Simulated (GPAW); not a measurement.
A run of GPAW 26.7.0 is set up as follows.

The input run.py:

```python
from ase.calculators.mixing import SumCalculator
from ase.eos import EquationOfState
from ase.io import Trajectory, read
from ase.units import GPa
from dftd3.ase import DFTD3
from gpaw import GPAW, PW

atoms = read('HfO2.cif')

traj = Trajectory('eos.traj', 'w')
volumes, energies = [], []
for x in [0.94, 0.96, 0.98, 1.0, 1.02, 1.04, 1.06]:
    a = atoms.copy()
    a.set_cell(atoms.cell * x**(1 / 3), scale_atoms=True)
    calc = GPAW(mode=PW(800),
                xc='MGGA_X_R2SCAN+MGGA_C_R2SCAN',
                kpts={'size': (7, 7, 7), 'gamma': True},
                occupations={'name': 'fermi-dirac', 'width': 0.05},
                nbands=24,
                convergence={'density': 1e-05, 'energy': 1e-05},
                maxiter=150,
                txt=f'eos-{x:.2f}.txt')
    a.calc = SumCalculator([calc, DFTD3(method='r2scan', damping='d3bj')])
    energies.append(a.get_potential_energy())
    volumes.append(a.get_volume())
    p = -a.get_stress()[:3].mean() / GPa
    calc.write(f'eos-{x:.2f}.gpw')
    traj.write(a)
    print(f'{x:.2f} {volumes[-1]:10.4f} A^3 {energies[-1]:14.6f} eV {p:9.3f} GPa', flush=True)

v0, e0, B = EquationOfState(volumes, energies, eos='birchmurnaghan').fit()
print(f'V0 = {v0:.4f} A^3, E0 = {e0:.6f} eV, B0 = {B / GPa:.2f} GPa')
```

File HfO2.cif:

```cif
data_HfO2
_cell_length_a 3.61685119
_cell_length_b 3.61685119
_cell_length_c 3.61685119
_cell_angle_alpha 60.00000000
_cell_angle_beta 60.00000000
_cell_angle_gamma 60.00000000
_space_group_name_H-M_alt 'P1'
_space_group_name_Hall 'P 1'
_space_group_IT_number 1
loop_
_space_group_symop_operation_xyz
'x,y,z'
loop_
_atom_site_label
_atom_site_type_symbol
_atom_site_symmetry_multiplicity
_atom_site_Wyckoff_symbol
_atom_site_fract_x
_atom_site_fract_y
_atom_site_fract_z
_atom_site_occupancy
Hf1 Hf 1 a 0.0000000000 0.0000000000 0.0000000000 1
O1 O 1 a 0.7500000000 0.7500000000 0.7500000000 1
O2 O 1 a 0.2500000000 0.2500000000 0.2500000000 1
```

Potentials or basis: GPAW PAW data sets (gpaw-data 1.2.1), pw.

Launch:

```bash
$ OMP_NUM_THREADS=1 python run.py
```

Q: Predict the bulk modulus.

A: 280 GPa (rough).

Q: What does it give for the equilibrium volume?

A: 10.73 Å³/atom (rough: see the caveat).

Energy against volume, from the lowest point:
| volume (Å³/atom) | energy (meV/atom) |
| --- | --- |
| 10.483 | 5.06 |
| 10.706 | 0.00 |
| 10.929 | 3.15 |
| 11.152 | 13.62 |
| 11.375 | 30.65 |
| 11.598 | 53.55 |
| 11.821 | 81.67 |

Caveat: the PAW data sets were made with another functional, which shifts forces and pressure a little. The run has no spin-orbit coupling, so splittings on Hf are missing.

Timing: the r2SCAN+D3(BJ) equation of state behind this (3 atoms in its input) took 3.3 min of wall time on one thread of AMD EPYC 9R14 (Zen 4). The host was shared with other jobs, which can slow a run.
